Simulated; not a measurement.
**Phonons of TiRu (Pm-3m)**

```yaml
crystal:
  lattice:
    - [3.04596, 0.00000, 0.00000]
    - [0.00000, 3.04596, 0.00000]
    - [0.00000, 0.00000, 3.04596]
  atoms:
    - { symbol: Ti, position: [0.50000, 0.50000, 0.50000] }
    - { symbol: Ru, position: [0.00000, 0.00000, 0.00000] }
```

Unless marked otherwise, the numbers come from PBEsol, all-electron LAPW, scalar-relativistic. k mesh 12×12×12, Fermi-Dirac smearing of 0.100 eV, basis error target 0.5 meV/atom. The cell was relaxed by PAW under this functional.

Atoms are displaced by 0.01 Å in the smallest supercells that hold the wave vectors of a 2×2×2 mesh. Negative values stand for unstable modes.

(1) What are the phonon energies at the solved wave vectors, in cm⁻¹?

(2) Is the structure dynamically stable at these wave vectors?

(3) How do the optical zone-centre modes decompose, and which are active?

(4) How well do frozen-core PAW files reproduce these all-electron values?

(5) The cell is scaled evenly to 27.836 and 28.684 Å³ (from 28.260), with free atoms relaxed and the shape held. What are the mode Grüneisen parameters γ = −d ln ω/d ln V?

Results:

(1) 

```csv
q,point,modes (cm⁻¹)
0.000 0.000 0.000,Gamma,227.6 (×3)
0.500 0.000 0.000,X,"167.6 (×2), 172.1 (×2), 221.5, 378.7"
0.500 0.500 0.000,M,"167.8, 191.9, 203.7 (×2), 293.9 (×2)"
0.500 0.500 0.500,R,"228.8 (×3), 278.9 (×3)"
```

(2) Yes, no mode is unstable there; wave vectors off this mesh aren't tested.

(3) Point group m-3m: Γ_opt = T1u.

```
label   cm⁻¹  activity     mostly
  T1u  227.6        IR  Ti (68 %)
```

In a metal the activity is that of symmetry alone; free carriers screen the infrared modes.

(4) With a cutoff of 420 eV and displacements of 0.0025 Å, the r.m.s. difference over the modes is 0.0 cm⁻¹; the largest difference is 221.4 (PAW) against 221.5 cm⁻¹ (LAPW).

(5) For the highest mode, 385.4 cm⁻¹ in the small cell and 372.0 in the large one give γ ≈ 1.18. From the change of the dynamical matrix on each mode:

```tsv
point	cm⁻¹	γ
Gamma	227.6	2.36
X	167.6	1.64
X	172.1	1.95
X	221.5	1.63
X	378.7	1.18
M	167.8	1.64
M	191.9	2.27
M	203.7	1.18
M	293.9	2.14
R	228.8	1.71
R	278.9	1.61
```

Weighted by the modes' heat capacities at 300 K, the mean on this mesh is 1.75; it moves with the q mesh, and a coarse one overweights the zone boundary.

Caveats: responses of metals move with mesh and smearing; the frozen-core PAW files of the compared runs were fitted under PBE, their cores solved anew for this functional.

Cost: of two of the runs behind this (PBEsol phonon), the shorter needed 72 s of wall time and the longer 21 min, on one thread of AMD EPYC 9R45 (Zen 5). Launch command: `dft run input.yaml --threads 1 --pin off --max-ram 3072MiB --backend cpu --events-out ev --progress --plain --runs-dir out`. The hosts were shared with other jobs. The program was a development build.
